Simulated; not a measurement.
Debugging a comparison of functionals at one structure of CsCdF3, space group Pm-3m (the DFT code, driven from Python).

The script, `cscdf3.py`:
```python
'''Functional comparison for CsCdF3 (totals differ with the potentials too).'''

from dataclasses import dataclass

import dft as az
import pandas as pd


@dataclass(frozen=True)
class Settings:
    width_ev: float = 0.02
    kmesh: tuple[int, ...] = (0, 4, 4)
    ecut: int = 450


opts = Settings()


def main() -> None:
    xtal = (
        az.Lattice.of([4.486811, 0.0, 0.0], [0.0, 4.486811, 0.0], [0.0, 0.0, 4.486811])
        .atom('Cs', [0.0, 0.0, 0.0])
        .atom('Cd', [0.5, 0.5, 0.5])
        .atom('F', [0.0, 0.5, 0.5])
        .atom('F', [0.5, 0.0, 0.5])
        .atom('F', [0.5, 0.5, 0.0])
    )

    calculation = (
        xtal.calculation()
        .occupations(az.OccupationsMethod.FERMI_DIRAC, width=opts.width_ev)
        .kpoints(*opts.kmesh)
        .basis(opts.ecut)
        .stress()
    )

    rows = []
    for value in ['pbesol', 'blyp', 'lda']:
        report = calculation.functional(value).run().report
        rows.append((value, report['free_energy_ev'] / len(report['lattice']['sites']), report['n_iterations'], sum(report['stress_gpa'][i][i] for i in range(3)) / 3, report['n_kpoints']))

    table = pd.DataFrame(rows, columns=['functional', 'F/atom (eV)', 'iterations', 'P (GPa)', 'k-points'])
    print(table.round(5).to_string(index=False))


if __name__ == '__main__':
    main()
```

Output of `python cscdf3.py`:
```text
Traceback (most recent call last):
  File "cscdf3.py", line 47, in <module>
    main()
    ~~~~^^
  File "cscdf3.py", line 39, in main
    report = calculation.functional(value).run().report
             ~~~~~~~~~~~~~~~~~~~~~~~~~~~~~~~~~^^
  ...
dft.RefusalError: invalid value for `kpoints.mp_grid.grid`: each dimension must be in 1..=255
```
(Library frames cut from the traceback.)

What is wrong, and how is it mended?

The fault: a mesh division is zero. The correction:

`cscdf3.py`
```python
'''Functional comparison for CsCdF3 (totals differ with the potentials too).'''

from dataclasses import dataclass

import dft as az
import pandas as pd


@dataclass(frozen=True)
class Settings:
    width_ev: float = 0.02
    k_density: float = 2.5
    ecut: int = 450


opts = Settings()


def main() -> None:
    xtal = (
        az.Lattice.of([4.486811, 0.0, 0.0], [0.0, 4.486811, 0.0], [0.0, 0.0, 4.486811])
        .atom('Cs', [0.0, 0.0, 0.0])
        .atom('Cd', [0.5, 0.5, 0.5])
        .atom('F', [0.0, 0.5, 0.5])
        .atom('F', [0.5, 0.0, 0.5])
        .atom('F', [0.5, 0.5, 0.0])
    )

    calculation = (
        xtal.calculation()
        .occupations(az.OccupationsMethod.FERMI_DIRAC, width=opts.width_ev)
        .kpoints(density=opts.k_density)
        .basis(opts.ecut)
        .stress()
    )

    rows = []
    for value in ['pbesol', 'blyp', 'lda']:
        report = calculation.functional(value).run().report
        rows.append((value, report['free_energy_ev'] / len(report['lattice']['sites']), report['n_iterations'], sum(report['stress_gpa'][i][i] for i in range(3)) / 3, report['n_kpoints']))

    table = pd.DataFrame(rows, columns=['functional', 'F/atom (eV)', 'iterations', 'P (GPa)', 'k-points'])
    print(table.round(5).to_string(index=False))


if __name__ == '__main__':
    main()
```

After the fix:

Running `python cscdf3.py` prints:
```text
functional  F/atom (eV)  iterations  P (GPa)  k-points
    pbesol  -3235.00959           7 -1.01173        10
      blyp  -3279.19978           6  4.74037        10
       lda  -3201.59044           7 -4.57118        10
```

Pressure is positive in compression. This cell is a computed structure, which may not be the phase found in nature. Total energies of different functionals can't be compared; pressures, moments and gaps at this one structure can. Finished in 5.5 s on 1 thread of Arm Neoverse V2, on a shared host, peak memory 0.46 GiB.

(Lines on the test bed's own set-up are left out of the output.)
